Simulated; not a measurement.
Clean, relaxed (100) surface of HfN, space group Fm-3m (No. 225) (top face towards +c; held atoms: 1, 2, 3, 4, 5, 6, 7, 8):

```
CELL_PARAMETERS angstrom
6.38781 0.00000 0.00000
0.00000 6.38781 0.00000
0.00000 0.00000 20.51687
ATOMIC_POSITIONS crystal
Hf 0.25000 0.25000 0.38992
Hf 0.25000 0.75000 0.38992
Hf 0.75000 0.25000 0.38992
Hf 0.75000 0.75000 0.38992
N 0.50000 0.50000 0.38992
N 0.50000 0.00000 0.38992
N 0.00000 0.50000 0.38992
N 0.00000 0.00000 0.38992
Hf 0.50000 0.50000 0.49900
Hf 0.50000 0.00000 0.49900
Hf 0.00000 0.50000 0.49900
Hf 0.00000 0.00000 0.49900
N 0.75000 0.75000 0.49635
N 0.75000 0.25000 0.49635
N 0.25000 0.75000 0.49635
N 0.25000 0.25000 0.49635
Hf 0.75000 0.75000 0.60319
Hf 0.75000 0.25000 0.60319
Hf 0.25000 0.75000 0.60319
Hf 0.25000 0.25000 0.60319
N 0.00000 0.00000 0.61353
N 0.00000 0.50000 0.61353
N 0.50000 0.00000 0.61353
N 0.50000 0.50000 0.61353
```

The calculation used DFT PBE+D3(BJ), scalar-relativistic, plane waves, PAW. Plane waves to 420 eV, a k mesh through Γ of 3×3×1 on the computed 29-atom cell and Gaussian smearing (0.10 eV); no spin polarisation. The cell repeats along c with a dipole correction in the vacuum.

SiH3Cl is put on the top face, one molecule per 40.8 Å², and relaxed from 2 starts; the cell is lengthened along c to keep the vacuum. E_ads is per molecule, from the clean relaxed slab and the free relaxed molecule; negative means bound; no zero-point or thermal terms, forces under 0.04 eV/Å, and the free molecule is spin-polarised where open-shell. Heights count from the highest slab atom. Δp counts per cell along +c.

| start | E_ads (eV) | molecule | lowest atom's height (Å) | shortest contact | Δp (e·Å) |
| --- | --- | --- | --- | --- | --- |
| flat, lowest atom H over a top N site | -1.85 | splits into Cl + SiH3 | 1.54 | Si–N 1.75 Å | -0.390 |
| heteroatom down, lowest atom Cl over a hollow N-N site | -0.27 | whole | 2.95 | Cl–N 3.37 Å | +0.155 |

Each end is the local minimum that its start leads to. The pieces were run without spin polarisation.

In some of the runs charge leaks into the vacuum, so their work functions can be off.

Wall-clock times, where recorded: PBE+D3(BJ) cell relaxation (2 atoms), 4.2 s; PBE+D3(BJ) single point (3 runs, 5 to 29 atoms), 2.9 to 49 s each; PBE+D3(BJ) relaxation (4 runs, 5 to 29 atoms), 32 s to 44 min each. They ran on 4 threads of various AMD EPYC and Arm Neoverse processors. Launch command of the longest: `dft run input.yaml --threads 4 --pin off --max-ram 10240MiB --backend cpu --events-out ev --progress --plain --runs-dir out`. This isn't a like-for-like benchmark. The hosts were shared, so the times are rough. The program was a development build.
